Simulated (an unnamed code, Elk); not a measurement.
# CsCl: Kohn–Sham core eigenvalues

```yaml
crystal:
  lattice:
    - [0.00000, 3.51000, 3.51000]
    - [3.51000, 0.00000, 3.51000]
    - [3.51000, 3.51000, 0.00000]
  atoms:
    - { symbol: Cs, position: [0.00000, 0.00000, 0.00000] }
    - { symbol: Cl, position: [0.50000, 0.50000, 0.50000] }
```

Atoms are numbered in the order listed.

The cell is COD entry 9008620, as deposited and not checked against the literature; nothing was relaxed.

Method: DFT, PBE, all-electron APW+lo, Dirac cores, scalar-relativistic bands (Elk 11.2.3 with local patches).

The runs use a Γ-centred 7×7×7 k mesh, Fermi–Dirac smearing of 0.0272 eV, R·Kmax = 8 on the mean sphere radius, lmax = 10, no spin polarisation; Elk's stock basis has no local orbital for empty d or f shells, so empty levels can lie too high; the unnamed code's LAPW agrees with Elk's plain run of this crystal within 0.15 eV in the gap (where the two part, Elk's levels and gaps are left out).

Levels are Kohn–Sham eigenvalues in eV below the valence-band top. Cores are solved by the Dirac equation on point nuclei, without Breit or QED terms; the bands are scalar-relativistic. These are initial-state values: measured binding energies are usually larger (except deep s levels of the heaviest atoms), while splittings and shifts carry over better.

Cl2 (sphere radius 2.20 bohr, 15.67 e inside): 1s 2741.4, 2s 243.09, 2p1/2 183.14, 2p3/2 181.44

**Question.** List the core levels of Cs1.

**Answer.** 1s 35764.6, 2s 5601.5, 2p1/2 5269.1, 2p3/2 4916.8, 3s 1158.41, 3p1/2 1019.60, 3p3/2 952.08, 3d3/2 708.29, 3d5/2 693.96, 4s 212.24, 4p1/2 162.43, 4p3/2 148.66.

**Question.** What are the spin–orbit splittings of the core shells of Cs1?

**Answer.** 2p 352.3 eV, 3p 67.5 eV, 3d 14.3 eV, 4p 13.8 eV.

Shifts from these values (positive: deeper below the valence-band top) under changes of the run:

| change | Cs1 1s (eV) | Cs1 4p3/2 (eV) | Cl2 1s (eV) | Cl2 2p3/2 (eV) |
| --- | --- | --- | --- | --- |
| volume scaled by 0.98 | -0.06 | -0.05 | 0.00 | 0.00 |
| volume scaled by 0.96 | -0.10 | -0.10 | 0.00 | +0.01 |
| volume scaled by 1.02 | +0.05 | +0.05 | 0.00 | -0.01 |
| functional LDA | -38.60 | -0.46 | -9.37 | -0.01 |
| functional revPBE | +1.27 | +0.06 | +0.40 | -0.08 |

Wall time of the runs with 2 atoms in the input: unnamed code, 5.9 s. They ran on one thread of Arm Neoverse N1 (where recorded). The times give a sense of scale. Some hosts were shared, so the times are rough. The unnamed code was a development build.
